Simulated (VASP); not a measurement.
Here is a VASP 6.6.1 calculation.

INCAR

```
PREC = Accurate
ENCUT = 520
EDIFF = 1E-6
ISMEAR = -1
SIGMA = 0.05
LREAL = F
LASPH = T
NELM = 100
ALGO = Fast
ISIF = 2
LWAVE = F
LCHARG = F
ISPIN = 2
MAGMOM = 0 0 4.5 4.5 0 0 0 0 0 0
LORBIT = 11
LMAXMIX = 4
GGA = PE
```

The input KPOINTS:

```
Automatic mesh
0
Gamma
  6 6 6
```

File POSCAR:

```
FeBiO3
1.0
    2.7938000000      1.6130011821      4.6223333333
   -2.7938000000      1.6130011821      4.6223333333
    0.0000000000     -3.2260023641      4.6223333333
Bi Fe O
2 2 6
Direct
    0.5000000000      0.5000000000      0.5000000000
    0.0000000000      0.0000000000      0.0000000000
    0.2788000000      0.2788000000      0.2788000000
    0.7788000000      0.7788000000      0.7788000000
    0.5577000000      0.1027000000      0.9767000000
    0.1027000000      0.9767000000      0.5577000000
    0.9767000000      0.5577000000      0.1027000000
    0.0577000000      0.4767000000      0.6027000000
    0.6027000000      0.0577000000      0.4767000000
    0.4767000000      0.6027000000      0.0577000000
```

Potentials or basis: VASP PAW PBE potentials, release 64 (Bi_d, Fe, O).

Launch:

```sh
$ cat potpaw_PBE.64/Bi_d/POTCAR potpaw_PBE.64/Fe/POTCAR potpaw_PBE.64/O/POTCAR > POTCAR
$ mpirun -np 1 vasp_std > vasp.out
```

Question: What does it give for the largest force?

Answer: 0.614 eV/Å.

Question: Estimate the net moment.

Answer: 7.73 μB per cell.

Question: What does it give for the pressure?

Answer: 0.7 GPa.

Forces in eV/Å, atoms in the order of the input:
```
Bi   0.000  0.000  0.093
Bi   0.000  0.000  0.093
Fe   0.000  0.000  0.614
Fe   0.000  0.000  0.614
O    0.124  0.146 -0.236
O    0.064 -0.180 -0.236
O   -0.188  0.035 -0.236
O    0.188  0.035 -0.236
O   -0.124  0.146 -0.236
O   -0.064 -0.180 -0.236
```

Caveat: only a ferromagnetic start was run, and an antiferromagnetic order may lie lower in energy.

The PBE single point behind this (10 atoms in its input) took 16 min (wall time) on one MPI rank of Intel Xeon Platinum 8175M (Skylake/Cascade Lake). The host was shared with other jobs.
